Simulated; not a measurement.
A crystal relaxed with r2SCAN has space group P-3m1 (No. 164) and a = 5.891 Å, c = 7.272 Å.

```csv
atom,site,x,y,z
Ba,1a,0.0000,0.0000,0.0000
Ba,2d,0.3333,0.6667,0.6675
Nb,2d,0.3333,0.6667,0.1700
Cd,1b,0.0000,0.0000,0.5000
Xx,6i,0.1766,0.8234,0.3141
Xx,3e,0.5000,0.0000,0.0000
```

r2SCAN gives an indirect gap of 3.50 eV, from A to Γ; the least direct gap is 3.61 eV at A. HSE06 gives an indirect gap of 4.49 eV, from A to Γ; the least direct gap is 4.62 eV at A. Meshes: r2SCAN 6×6×4, HSE06 6×6×2. r2SCAN's ε∞ is 4.7 along x and y, 4.5 along z.

Problem. Which element is Xx?
A. S
B. O
C. Se
D. Te

Solution. B. Xx is O: a 15-atom cell of Ba3Nb2CdO9 (P-3m1) from a materials database. Ba is surrounded by 12 O at 2.91–2.95 Å; Ba is surrounded by 12 O at 2.95–3.03 Å; Nb is surrounded by 6 O at 1.91–2.10 Å; Cd is surrounded by 6 O at 2.25 Å; O is surrounded by 1 Nb at 1.91 Å and 1 Cd at 2.25 Å and 4 Ba at 2.91–3.03 Å; O is surrounded by 2 Nb at 2.10 Å and 4 Ba at 2.95–2.96 Å.

Spin-unpolarised throughout; all numbers are computed.

The runs are scalar-relativistic, without spin-orbit coupling.

The meshes of the hybrids are coarse, so their gaps aren't converged to the digits shown.

For a response run the program warns that the ground state's bands aren't all converged, so ε∞ carries an extra error.

Time and hardware: 7 timed runs behind this (inputs of 15 atoms) took 4.4 s to 2.3 min of wall time each (median 13 s), on one NVIDIA H100 GPU, with 2 threads of AMD EPYC 7R13 (Zen 3). Of these: r2SCAN single point, 4.4 s; r2SCAN relaxation, 13 s; HSE06 single point, 2.3 min. Each time covers all that its run computed. The hosts were shared, so the times are rough. The program was a development build.
